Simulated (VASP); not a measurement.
Write an ASE script for VASP 6.6.1 that does the following.

- Task: single point
- Functional: PBE
- Potentials or basis: VASP PAW PBE potentials, release 64 (Ba_sv, Zn, P)
- Cutoff: 500 eV
- k mesh: 9 × 9 × 9
- Occupations: gaussian, width 0.05 eV
- Spin: no spin polarisation
- Further INCAR settings: ALGO = Normal; EDIFF = 1.00e-06

The structure of BaZn2P2 lies in BaZn2P2.cif:

```cif
data_BaZn2P2
_cell_length_a 4.01900000
_cell_length_b 4.01900000
_cell_length_c 13.22800000
_cell_angle_alpha 90.00000000
_cell_angle_beta 90.00000000
_cell_angle_gamma 90.00000000
_space_group_name_H-M_alt 'I4/mmm'
_space_group_name_Hall '-I 4 2'
_space_group_IT_number 139
loop_
_space_group_symop_operation_xyz
'x,y,z'
'-x,-y,-z'
'-y,x,z'
'y,-x,-z'
'-x,-y,z'
'x,y,-z'
'y,-x,z'
'-y,x,-z'
'x,-y,-z'
'-x,y,z'
'-y,-x,-z'
'y,x,z'
'-x,y,-z'
'x,-y,z'
'y,x,-z'
'-y,-x,z'
'x+1/2,y+1/2,z+1/2'
'-x+1/2,-y+1/2,-z+1/2'
'-y+1/2,x+1/2,z+1/2'
'y+1/2,-x+1/2,-z+1/2'
'-x+1/2,-y+1/2,z+1/2'
'x+1/2,y+1/2,-z+1/2'
'y+1/2,-x+1/2,z+1/2'
'-y+1/2,x+1/2,-z+1/2'
'x+1/2,-y+1/2,-z+1/2'
'-x+1/2,y+1/2,z+1/2'
'-y+1/2,-x+1/2,-z+1/2'
'y+1/2,x+1/2,z+1/2'
'-x+1/2,y+1/2,-z+1/2'
'x+1/2,-y+1/2,z+1/2'
'y+1/2,x+1/2,-z+1/2'
'-y+1/2,-x+1/2,z+1/2'
loop_
_atom_site_label
_atom_site_type_symbol
_atom_site_symmetry_multiplicity
_atom_site_Wyckoff_symbol
_atom_site_fract_x
_atom_site_fract_y
_atom_site_fract_z
_atom_site_occupancy
Ba1 Ba 2 a 0.0000000000 0.0000000000 0.0000000000 1
Zn1 Zn 4 d 0.5000000000 0.0000000000 0.2500000000 1
P1 P 4 e 0.5000000000 0.5000000000 0.1393000000 1
```

These files were run (other wordings do the same):

run.py

```python
from ase.calculators.vasp import Vasp
from ase.dft.bandgap import bandgap
from ase.io import read

atoms = read('BaZn2P2.cif', primitive_cell=True, subtrans_included=False)
calc = Vasp(
    directory='calc',
    xc='pbe',
    pp='PBE',
    setups='minimal',
    prec='Accurate',
    encut=500,
    ediff=1e-06,
    ismear=0,
    sigma=0.05,
    lreal=False,
    lasph=True,
    nelm=80,
    algo='Normal',
    isif=2,
    lwave=False,
    lcharg=False,
    kpts=[9, 9, 9],
    gamma=True,
)
atoms.calc = calc

print('energy (eV):', atoms.get_potential_energy())
print('free energy (eV):', atoms.get_potential_energy(force_consistent=True))
print('forces (eV/A):')
print(atoms.get_forces())
print('stress (eV/A^3, Voigt):', atoms.get_stress())
print('Fermi level (eV):', calc.get_fermi_level())
gap, top, bottom = bandgap(calc)
print('band gap (eV):', gap, 'from (spin, k, band)', top, 'to', bottom)
```

Potentials or basis: VASP PAW PBE potentials, release 64 (Ba_sv, Zn, P).

Command:

```console
$ python run.py
```

Results of the run:

```yaml
Pressure: 0.9 GPa
Largest_force: 0.035 eV/Å
Band_gap_on_the_k_mesh: none (metal or under the smearing width)
```

It took 5.2 min on 1 thread of Intel(R) Xeon(R) 6975P-C (Granite Rapids), on a shared host, peak memory 0.52 GiB.
